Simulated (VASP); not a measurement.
InCo3N in VASP: the effect of functional

The system is InCo3N.

```
CELL_PARAMETERS angstrom
3.82710 0.00000 0.00000
0.00000 3.82710 0.00000
0.00000 0.00000 3.82710
ATOMIC_POSITIONS crystal
In 0.00000 0.00000 0.00000
Co 0.00000 0.50000 0.50000
Co 0.50000 0.00000 0.50000
Co 0.50000 0.50000 0.00000
N 0.50000 0.50000 0.50000
```

The cell comes from a database or a generator and needn't be the stable form of this composition.

Alike in all runs:

* Program: VASP 6.6.1
* Task: band structure
* Cutoff: 520 eV
* k mesh: 5 × 5 × 5
* Occupations: fermi-dirac, width 0.05 eV
* Spin: collinear spin, ferromagnetic start
* Starting moments: [0.0, 2.0, 2.0, 2.0, 0.0] μB

```tsv
functional	potentials or basis	moment (μB)
LDA	VASP PAW LDA potentials, release 64 (In_d, Co, N)	2.21
PBE	VASP PAW PBE potentials, release 64 (In_d, Co, N)	2.74
PBEsol	VASP PAW PBE potentials, release 64 (In_d, Co, N)	2.58
RPBE	VASP PAW PBE potentials, release 64 (In_d, Co, N)	2.87
revPBE	VASP PAW PBE potentials, release 64 (In_d, Co, N)	2.83
BLYP	VASP PAW PBE potentials, release 64 (In_d, Co, N)	2.57
AM05	VASP PAW PBE potentials, release 64 (In_d, Co, N)	2.47
PW91	VASP PAW PBE potentials, release 64 (In_d, Co, N)	2.43
r2SCAN	VASP PAW PBE potentials, release 64 (In_d, Co, N)	3.35
SCAN	VASP PAW PBE potentials, release 64 (In_d, Co, N)	3.48
TPSS	VASP PAW PBE potentials, release 64 (In_d, Co, N)	?
TB-mBJ	VASP PAW PBE potentials, release 64 (In_d, Co, N)	3.50
```

Q: What does the run with functional TPSS give?

A: Moment 3.06 μB.

Cost: 12 timed runs behind this (inputs of 5 atoms) needed 1.7 to 8.3 min of wall time each (median 2.1 min), on one MPI rank of Intel Xeon Platinum 8259CL (Skylake/Cascade Lake). Among them: LDA band structure, 1.7 min; PBE band structure, 1.9 min; RPBE band structure, 1.9 min; PW91 band structure, 2.5 min; SCAN band structure, 6.5 min; TPSS band structure, 8.3 min. Launch command: `mpirun -np 1 vasp_std > vasp.out`. This isn't a like-for-like benchmark. The hosts were shared with other jobs.
